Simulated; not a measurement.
**Symmetry broken, then relaxed in TlBr**

These are results of DFT PBE+D3(BJ), scalar-relativistic, plane waves, PAW, not measurements. Settings: plane waves to 420 eV, k-mesh 6×6×4 (Γ-centred), Gaussian smearing 0.05 eV. Spin–orbit coupling is left out, which can shift energies with elements as heavy as these. No spin polarisation. Energies are free energies at this smearing, counted from the undisturbed cell; pressure is positive in compression.

Zero of the scan (relaxed at this level; this rock-salt form isn't the usual structure):

```xyz
4
Lattice="0.0000 -3.3888 -3.3888 0.0000 3.3888 -3.3888 6.7775 0.0000 0.0000" Properties=species:S:1:pos:R:3 pbc="T T T"
Tl    0.0000    0.0000    0.0000
Tl    3.3888    0.0000   -3.3888
Br    0.0000    0.0000   -3.3888
Br    3.3888    0.0000    0.0000
```

The atoms are displaced (Å, in the unstrained cell):

```csv
atom,ux,uy,uz
Tl1,-0.002,0.002,0.020
Tl2,-0.002,0.002,0.020
Br3,0.002,-0.002,-0.020
Br4,0.002,-0.002,-0.020
```

The atoms are then relaxed in that fixed cell.

Task: Does the relaxation return to the undisturbed structure?

Result: Yes (up to a choice of domain or origin): same space group and volume, and an energy 0.0 meV/atom from it. The disturbance itself cost 0.3 meV/atom. The final space group reads Fm-3m (tolerance 0.05 Å) and the volume changes by 0.00 %.

Final structure:

```
Tl Br
1.0
     0.00000   -3.38876   -3.38876
     0.00000    3.38876   -3.38876
     6.77751    0.00000    0.00000
Tl Br
2 2
Direct
  0.99981 0.99985 0.99998
  0.49981 0.49985 0.49998
  0.50019 0.50015 0.00002
  0.00019 0.00015 0.50002
```

The relaxation, step by step (energy from the first step):

```tsv
step	ΔE (meV/atom)	largest force component (eV/Å)	pressure (GPa)
1	0.0	0.025	n/a
2	-0.1	0.020	n/a
3	-0.2	0.001	n/a
```

Frames along the relaxation (Å, eV/Å):

```xyz
4
Lattice="0.000 -3.389 -3.389 0.000 3.389 -3.389 6.778 0.000 0.000" Properties=species:S:1:pos:R:3:forces:R:3 pbc="T T T" step=1
Tl   -0.002    0.002    0.020    0.003   -0.003   -0.025
Tl    3.386    0.002   -3.369    0.003   -0.003   -0.025
Br    0.002   -0.002   -3.408   -0.003    0.003    0.025
Br    3.391   -0.002   -0.020   -0.003    0.003    0.025
4
Lattice="0.000 -3.389 -3.389 0.000 3.389 -3.389 6.778 0.000 0.000" Properties=species:S:1:pos:R:3:forces:R:3 pbc="T T T" step=2
Tl   -0.002    0.002    0.016    0.002   -0.002   -0.020
Tl    3.387    0.002   -3.373    0.002   -0.002   -0.020
Br    0.002   -0.002   -3.404   -0.002    0.002    0.020
Br    3.391   -0.002   -0.016   -0.002    0.002    0.020
4
Lattice="0.000 -3.389 -3.389 0.000 3.389 -3.389 6.778 0.000 0.000" Properties=species:S:1:pos:R:3:forces:R:3 pbc="T T T" step=3
Tl    0.000    0.000    0.001    0.000    0.000   -0.001
Tl    3.389    0.000   -3.388    0.000    0.000   -0.001
Br    0.000    0.000   -3.390    0.000    0.000    0.001
Br    3.389    0.000   -0.001    0.000    0.000    0.001
```

Cost: 3 runs of about 2 core-minutes in all, on Arm Neoverse V1 (shared hosts).